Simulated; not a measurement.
Input and command of a calculation (plane waves; scalar-relativistic PAW potentials unless the input names others):

```yaml
crystal:
  lattice:
    - [-7.1133265656, -1.0e-10, 0.0]
    - [3.5566632828, -6.1603215112, 0.0]
    - [0.0, 0.0, 15.3316113869]
  atoms:
    - { symbol: Te, position: [0.3334425259, 0.6645831274, 0.6308295537] }
    - { symbol: Te, position: [0.8331053835, 0.1638136858, 0.6303304116] }
    - { symbol: Te, position: [0.8335249337, 0.6643802887, 0.6357102515] }
    - { symbol: Te, position: [0.1691970202, 0.3335585375, 0.1348095317] }
    - { symbol: Te, position: [0.1633652325, 0.8303527469, 0.121472141] }
    - { symbol: Te, position: [0.662784313, 0.332863393, 0.1344763369] }
    - { symbol: Te, position: [0.6626135097, 0.8274317029, 0.1346219873] }
    - { symbol: Te, position: [0.1693705004, 0.3333900606, 0.3648545332] }
    - { symbol: Te, position: [0.1635354599, 0.8307781277, 0.3782218476] }
    - { symbol: Te, position: [0.662482091, 0.3327703005, 0.3651692095] }
    - { symbol: Te, position: [0.6627249878, 0.8275677543, 0.3652929312] }
    - { symbol: Te, position: [0.3307211113, 0.1672111864, 0.8684709174] }
    - { symbol: Te, position: [0.3276365136, 0.6626181834, 0.8672205105] }
    - { symbol: Te, position: [0.8345502793, 0.1699688044, 0.8673911356] }
    - { symbol: Te, position: [0.8352564337, 0.6616424783, 0.8623166079] }
    - { symbol: Mo, position: [0.3175780406, 0.1358005128, 0.2496895369] }
    - { symbol: Mo, position: [0.3175030851, 0.6794712202, 0.2499451707] }
    - { symbol: Mo, position: [0.8315444299, 0.1646765718, 0.2499203604] }
    - { symbol: Mo, position: [0.8581740595, 0.6778739475, 0.2499312941] }
    - { symbol: Mo, position: [0.1659406346, 0.3303714632, 0.7517881728], spin: 0.667 }
    - { symbol: Mo, position: [0.1820748029, 0.8439420541, 0.7504561343], spin: 0.667 }
    - { symbol: Mo, position: [0.6535809669, 0.3147406135, 0.7501241919], spin: 0.667 }
    - { symbol: Mo, position: [0.6618833633, 0.8366808346, 0.7492532702] }
  host:
    lattice:
      - [3.5566632828, 0.0, 0.0]
      - [-1.7783316414, 3.0801607556, 0.0]
      - [0.0, 0.0, 15.3316113869]
    atoms:
      - { symbol: Te, position: [0.3333333333, 0.6666666667, 0.6320701774] }
      - { symbol: Te, position: [0.6666666667, 0.3333333333, 0.1320701774] }
      - { symbol: Te, position: [0.6666666667, 0.3333333333, 0.3679298226] }
      - { symbol: Te, position: [0.3333333333, 0.6666666667, 0.8679298226] }
      - { symbol: Mo, position: [0.3333333333, 0.6666666667, 0.25] }
      - { symbol: Mo, position: [0.6666666667, 0.3333333333, 0.75] }
total_charge: -2
basis:
  ecutwfc: 420
  xc_grid: 2
kpoints:
  mp_grid: { grid: [2, 2, 2], shift: [0.0, 0.0, 0.0] }
hamiltonian:
  xc: pbe
scf:
  occupations: { method: gaussian, width: 0.01 }
  max_iter: 5
output:
  forces: true
  eigenvalues: true
magnetization:
  spin_polarized: true
```

```bash
dft run input.yaml --threads 4 --pin off --max-ram 10240MiB --backend cpu --events-out ev --progress --plain --runs-dir out
```

Abridged log:
```
Basis set: ecut = 420 eV, 13065 PW (Γ), exchange–correlation on 96×96×216 points (8 copies of the dense FFT grid, shifted against one another)
Bands: 214, of which v1, the nominal top of the filled ones, is band 177 counted from 1 (176 counted from 0)
Symmetry: 1 space group operations
k-points: 8
SCF iter   1: F=—  HF=-144338.281283 eV  |F-HF|=—  |Δ(HF+E_count)|=         —  Δρ=3.01e-2 (↑3.01e-2 ↓2.67e-2) dr2=3.69e1  dr2_m=1.88e-1  M=0.250 μB ∫|m|=0.560 μB  β_m=0.30  ethr=3.10e-3  ⟨swp⟩=6.0  Hψ=12459  notcnv=0  defer=3
Mixer restart at iter 1: flushing history
spin=Collinear: Resta preconditioning applied to the charge; magnetization (m = ρ↑ − ρ↓) channel mixes plain (no charge-response kernel on spin).
SCF iter   2: F=—  HF=-144332.514824 eV  |F-HF|=—  |Δ(HF+E_count)|=    5.77e0  Δρ=1.58e-2 (↑1.58e-2 ↓1.32e-2) dr2=9.13e0  dr2_m=6.18e-2  M=0.500 μB ∫|m|=0.776 μB  β_m=0.35  ethr=3.10e-3  ⟨swp⟩=3.0  Hψ=5616  notcnv=0  defer=475
SCF iter   3: F=—  HF=-144331.168258 eV  |F-HF|=—  |Δ(HF+E_count)|=    1.35e0  Δρ=1.02e-2 (↑1.02e-2 ↓8.82e-3) dr2=3.23e0  dr2_m=5.80e-2  M=0.142 μB ∫|m|=0.507 μB  β_m=0.52  ethr=2.58e-3  ⟨swp⟩=8.9  Hψ=24980  notcnv=0
SCF iter   4: F=—  HF=-144330.581303 eV  |F-HF|=—  |Δ(HF+E_count)|=   5.87e-1  Δρ=6.06e-3 (↑5.97e-3 ↓6.06e-3) dr2=2.71e0  dr2_m=6.65e-3  M=0.302 μB ∫|m|=0.515 μB  β_m=0.50  ethr=9.11e-4  ⟨swp⟩=8.3  Hψ=23222  notcnv=0
SCF iter   5: F=—  HF=-144330.413296 eV  |F-HF|=—  |Δ(HF+E_count)|=   1.68e-1  Δρ=2.93e-3 (↑2.82e-3 ↓2.93e-3) dr2=6.17e-1  dr2_m=5.46e-3  M=0.002 μB ∫|m|=0.334 μB  β_m=0.50  ethr=7.65e-4  ⟨swp⟩=7.8  Hψ=22499  notcnv=0
```

**Question.** What should be changed?

**Answer.** The fault is too few SCF iterations (scf.max_iter: not typed → 5, the first being the value of the sound run). Setting it back cures it. The log, from which this was withheld above, says: «Error: did not converge after 5 iterations: dr2 = 6.17e-1 (threshold 1.00e-7), under the density mixer `msr1`, which `scf.mixing.algorithm: auto` chose by the deck's other keys (type `scf.mixing.algorithm: msr1` to keep it); raise `scf.max_iter`, which need not help a stalled SCF, or adjust the mixing (`scf.mixing`) or, under a smearing, its width (`scf.occupations.width` …» The run stopped without converging. A reference run on usual settings, whose relaxation ended at this geometry, converged, and the end of its own relaxation has largest force 0.018 eV/Å, no gap on the mesh.

It took 42 s on 4 threads of Intel(R) Xeon(R) Platinum 8259CL CPU @ 2.50GHz (Skylake/Cascade Lake), with other jobs on the host, peak memory 3.6 GiB.